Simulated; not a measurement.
## NiTe2: enthalpy against pressure

NiTe2, P-3m1, a = 3.841 Å, c = 5.117 Å. The structure is a COD entry; whether it is the stable form wasn't checked. The program: PBE+D3(BJ), PAW, 420 eV, Γ-centred 12×12×8 mesh on 3 atoms, Gaussian smearing 0.10 eV; no spin polarisation. Cell and atoms are relaxed at each pressure, and no other structure is tried, so the rows at high pressure may lie past a change of phase. y is the enthalpy over the state at zero pressure; there V0 = 21.790 Å³/atom. The pressures are the targets, met within 0.06 GPa.

```
P (GPa) y (eV/atom)
   -1.0      -0.1370
    0.0       0.0000
    1.0       0.1349
    4.0       0.5295
   12.0       1.5262
   25.0            ?
   50.0       5.6551
   90.0       9.4308
```

Fit y = c1 P + c2 P² + c3 P³ to the other rows, say what c1 and c2 mean, and predict the missing value.

Least squares on the rows shown. y = 0.13323 P − 0.00051100 P² + 2.1661×10⁻⁶ P³. Since dH/dP = V, c1 is V0: 0.13323 eV/GPa × 160.2 = 21.343 Å³ against 21.790; c2 = −V0/(2B0) gives B0 = 130 GPa, where a Birch–Murnaghan fit to the volumes of the same runs (not shown) gives 67 GPa: a cubic over this range folds the higher terms into c2. Above P = −c2/(3 c3) = 79 GPa the cubic's slope, the volume, would rise with pressure, so the form fails there. At P = 25.0 the fit asked for gives 3.0452 eV/atom. The run gave 3.0276 eV/atom, so the fit is 0.0176 eV/atom too high, 0.18 % of the span of the series, against an rms of 0.0027 eV/atom on the fitted rows. With a term in P⁴ added, a fit to the same known rows predicts 3.0161 eV/atom, a smaller miss on the other side. Also, this row ran on the mesh 15×15×10, its neighbour on 12×12×8, which can shift it a little.

Spin polarisation was left out, and a magnetic state may lie lower. The mesh isn't the same in all rows (12×12×8, 15×15×10).

Cost: 8 of the runs behind this (inputs of 3 atoms) took 80 s to 2.3 min of wall time each (median 1.7 min), on one thread of Arm Neoverse V1 (where recorded). Of these: PBE+D3(BJ) cell relaxation, 1.8 min. Some hosts were shared, so the times are rough. The program was a development build.
